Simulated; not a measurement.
Input and command of a plane-wave DFT calculation:

```yaml
crystal:
  lattice:
    - [3.4297831903, 0.0, 0.0]
    - [-1.7148915952, 2.9702793723, 0.0]
    - [0.0, 0.0, 15.8520222305]
  atoms:
    - { symbol: In, position: [0.7837632562, 0.3918816281, 0.5806828927] }
    - { symbol: In, position: [0.7837632562, 0.3918816281, 0.4016296585] }
    - { symbol: O, position: [0.0, 0.0, 0.6398766426] }
    - { symbol: O, position: [0.0, 0.0, 0.3601233574] }
basis:
  ecutwfc: 420
kpoints:
  mp_grid: { grid: [12, 12, 2] }
hamiltonian:
  xc: pbe
  dispersion: d3bj
scf:
  occupations: { method: gaussian, width: 0.05 }
output:
  forces: true
  stress: true
  eigenvalues: true
```

```bash
dft run input.yaml --threads 1 --pin off --max-ram 2560MiB --backend cpu --events-out ev --progress --plain --runs-dir out
```

Processor: AMD EPYC 9R45 96-Core Processor (Zen 5), 1 thread, on a host shared with other jobs.

**Question.** How long does it run, and how much memory does it take?

**Answer.** About 9.6 s on 1 thread of AMD EPYC 9R45 96-Core Processor (Zen 5), with other jobs on the host, peak memory 0.58 GiB. It solves 23 bands at 86 k points (the mesh reduced by the symmetry that the task leaves, which can be less than the crystal's) with about 3149 plane waves, in 8 SCF iterations.
